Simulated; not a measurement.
**Zone-centre phonons of BN at 22 GPa: input and output**

These are results of DFT LDA, scalar-relativistic, plane waves, PAW, not measurements.

Launched with:
```bash
dft run input.yaml --threads 1 --pin off --max-ram 3072MiB --backend cpu --events-out ev --progress --plain --runs-dir out
```

Input (bare energies are in eV):
```yaml
crystal:
  lattice:
    - [0.0, 1.7607078128, 1.7607078128]
    - [1.7607078128, 0.0, 1.7607078128]
    - [1.7607078128, 1.7607078128, 0.0]
  atoms:
    - { symbol: B, position: [0.0, 0.0, 0.0] }
    - { symbol: "N", position: [0.75, 0.75, 0.75] }
basis:
  ecutwfc: 420
kpoints:
  mp_grid: { grid: [12, 12, 12] }
hamiltonian:
  xc: lda
scf:
  occupations: { method: fixed }
output:
  eigenvalues: true
phonons:
  method: dfpt
  dielectric: true
  rigid_motions: translations
  eigenvectors: true
```

Results section of the output:
```
--- Phonons (Γ-DFPT): 2 representative perturbations + reference, on 280 of 1728 k-points (Σ response iterations 6) ---
  k mesh reduced under 4 symmetry operations, with k and −k counted as one. Each operation leaves every solved perturbation unchanged. A smaller set is not considered because the run solves the response ...
  ASR residual: 3.571e-4 → 0.000e0 eV/Å²; symmetrization residual: 2.632e-7 eV/Å²
  ASR residual per site (eV/Å²): 3.57e-4 2.88e-4
  Γ frequencies (cm⁻¹): 0.00 0.00 0.00 1135.46 1135.46 1135.46
  ε∞ (high-frequency dielectric tensor):
        4.524130     0.000000     0.000000
       -0.000000     4.524130     0.000000
        0.000000     0.000000     4.524130
  ε⁰ (static dielectric tensor: ions relaxed, cell fixed):
        6.494300     0.000000     0.000000
       -0.000000     6.494300     0.000000
        0.000000     0.000000     6.494300
  ε⁰ − ε∞ (ionic part):
        1.970169    -0.000000     0.000000
       -0.000000     1.970169     0.000000
        0.000000     0.000000     1.970169
  softest optical mode at Γ: 1135.46 cm⁻¹; the repairs (sum rule, projections) moved no ω² at Γ by more than (3.00 cm⁻¹)²
  Born effective charges Z* (e; rows j = field, columns β = displacement):
    site 0:
         1.85426   -0.00000    0.00000
         0.00000    1.85426   -0.00000
         0.00000   -0.00000    1.85426
    site 1:
        -1.85426    0.00000   -0.00000
        -0.00000   -1.85426    0.00000
        -0.00000    0.00000   -1.85426
  Z* charge neutrality: 2.757e-6 e pre-enforcement
  k-mesh period / interband length: 29.9 Å / 1.27 Å = 23.44 at k = (0.0000, -0.5000, -0.5000), direct gap 9.780 eV — 14 or more, which is no proof of convergence
  optical modes at Γ without the LO–TO term, one row a degenerate level:
      ω (cm⁻¹) modes IR ((D/Å)²/amu)
       1135.46      3            39.0035
  optical modes at Γ + LO–TO along q̂ = [1.0000, 0.0000, 0.0000]:
      ω (cm⁻¹) modes IR ((D/Å)²/amu)
       1135.46      2            26.0023
       1360.42      1            13.0012
  optical modes at Γ + LO–TO along q̂ = [0.0000, 1.0000, 0.0000]:
      ω (cm⁻¹) modes IR ((D/Å)²/amu)
       1135.46      2            26.0023
       1360.42      1            13.0012
  optical modes at Γ + LO–TO along q̂ = [0.0000, 0.0000, 1.0000]:
      ω (cm⁻¹) modes IR ((D/Å)²/amu)
       1135.46      2            26.0023
       1360.42      1            13.0012
```

The run took 25 s on 1 thread of AMD EPYC 7571, with other jobs on the host, peak memory 0.42 GiB.